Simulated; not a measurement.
Molecular dynamics on a 2×2×1 supercell (20 atoms) of Bi2O3 (P-3m1), relaxed with r2SCAN+rVV10. Forces come from r2SCAN: a Nosé-Hoover thermostat at fixed volume, 2200 K, steps of 3 fs. Spin polarisation is off, nuclei are classical, and the run is far too short for thermal averages.

```yaml
crystal:
  lattice:
    - [7.7022279801, 1.0e-10, 0.0]
    - [-3.8511139901, 6.6703250965, 0.0]
    - [0.0, 0.0, 5.8954446504]
  atoms:
    - { symbol: Bi, position: [0.3333333333, 0.1666666667, 0.7567171528] }
    - { symbol: Bi, position: [0.1666666667, 0.3333333333, 0.2432828472] }
    - { symbol: O, position: [0.3333333333, 0.1666666667, 0.3685010171] }
    - { symbol: O, position: [0.1666666667, 0.3333333333, 0.6314989829] }
    - { symbol: O, position: [0.0, 0.0, 0.0] }
    - { symbol: Bi, position: [0.3333333333, 0.6666666667, 0.7567171528] }
    - { symbol: Bi, position: [0.1666666667, 0.8333333333, 0.2432828472] }
    - { symbol: O, position: [0.3333333333, 0.6666666667, 0.3685010171] }
    - { symbol: O, position: [0.1666666667, 0.8333333333, 0.6314989829] }
    - { symbol: O, position: [0.0, 0.5, 0.0] }
    - { symbol: Bi, position: [0.8333333333, 0.1666666667, 0.7567171528] }
    - { symbol: Bi, position: [0.6666666667, 0.3333333333, 0.2432828472] }
    - { symbol: O, position: [0.8333333333, 0.1666666667, 0.3685010171] }
    - { symbol: O, position: [0.6666666667, 0.3333333333, 0.6314989829] }
    - { symbol: O, position: [0.5, 0.0, 0.0] }
    - { symbol: Bi, position: [0.8333333333, 0.6666666667, 0.7567171528] }
    - { symbol: Bi, position: [0.6666666667, 0.8333333333, 0.2432828472] }
    - { symbol: O, position: [0.8333333333, 0.6666666667, 0.3685010171] }
    - { symbol: O, position: [0.6666666667, 0.8333333333, 0.6314989829] }
    - { symbol: O, position: [0.5, 0.5, 0.0] }
kpoints:
  mp_grid: { grid: [3, 3, 2] }
hamiltonian:
  xc: r2scan
scf:
  occupations: { method: fermi_dirac, width: 0.19 }
md:
  ensemble: nvt_nose_hoover
  temperature: 2200
  timestep: 3.0
  n_steps: 40
  initial_velocities: maxwell_boltzmann
  seed: 1632
```

Command: `dft run input.yaml --threads 4 --pin off --max-ram 4608MiB --backend cpu --events-out ev --progress --plain --runs-dir out`. It ended after 7.6 min on 4 threads of Arm Neoverse N1, with other jobs on the host, load about 0.9 per core; peak host memory 1.9 GiB.

```csv
step,t (fs),T (K),free energy F from step 0 (meV/atom),kinetic energy (meV/atom),largest force (eV/Å)
0,0,2200,0.0,270.2,0.02
1,3,2159,5.1,265.1,0.67
2,6,2046,19.1,251.2,1.25
3,9,1881,39.7,230.9,1.75
4,12,1692,63.2,207.8,2.18
5,15,1513,85.6,185.8,2.51
6,18,1373,103.2,168.6,2.72
7,21,1291,113.6,158.6,2.79
8,24,1270,116.5,156.0,2.72
9,27,1296,113.7,159.2,2.61
```

The temperature starts at 2200 K, is lowest at step 8 (1270 K, 24 fs) and ends at 1296 K. The thermostat hasn't had time to restore it. The atoms start on their lattice sites with kinetic energy alone, so much of it first passes into potential energy. By the last step the atoms have moved 0.26 Å in the root mean square, the drift of the whole cell taken out, 0.52 Å at most. The job's limit cut the run after 9 of 40 steps.

Positions (Å) and forces (eV/Å) at step 9:
```
Bi   1.861   1.081   4.547     0.450   2.142  -0.012
Bi  -0.133   2.273   1.426     1.219  -0.529   0.478
O    1.868   1.245   2.062    -0.587  -1.090   0.762
O   -0.306   2.532   3.848     0.215  -0.956  -0.682
O    0.275   0.132   0.177    -1.140   0.448  -0.091
Bi  -0.016   4.557   4.485     1.114  -0.429  -0.157
Bi  -1.900   5.492   1.501     0.616   2.159  -0.966
O    0.083   4.724   2.347    -0.288  -0.576  -0.761
O   -2.021   5.657   3.695     0.635  -1.189  -0.716
O   -2.020   2.832   0.074     0.313   0.810   0.267
Bi   5.847   1.105   4.563    -1.018   0.639  -0.356
Bi   3.837   2.082   1.386    -0.693  -0.170  -0.062
O    5.735   0.991   2.325     0.626  -0.117  -0.890
O    3.734   2.222   3.970     1.681  -0.014  -1.027
O    3.832   0.091   0.171    -0.505   0.948  -0.297
Bi   3.901   4.481   4.240    -1.674  -1.641   1.139
Bi   2.032   5.597   1.400    -1.646   0.466   0.253
O    3.843   4.625   1.847     0.409  -1.249   2.170
O    1.956   5.394   3.703     0.953  -0.331   0.151
O    1.947   3.080  -0.207    -0.679   0.678   0.796
```
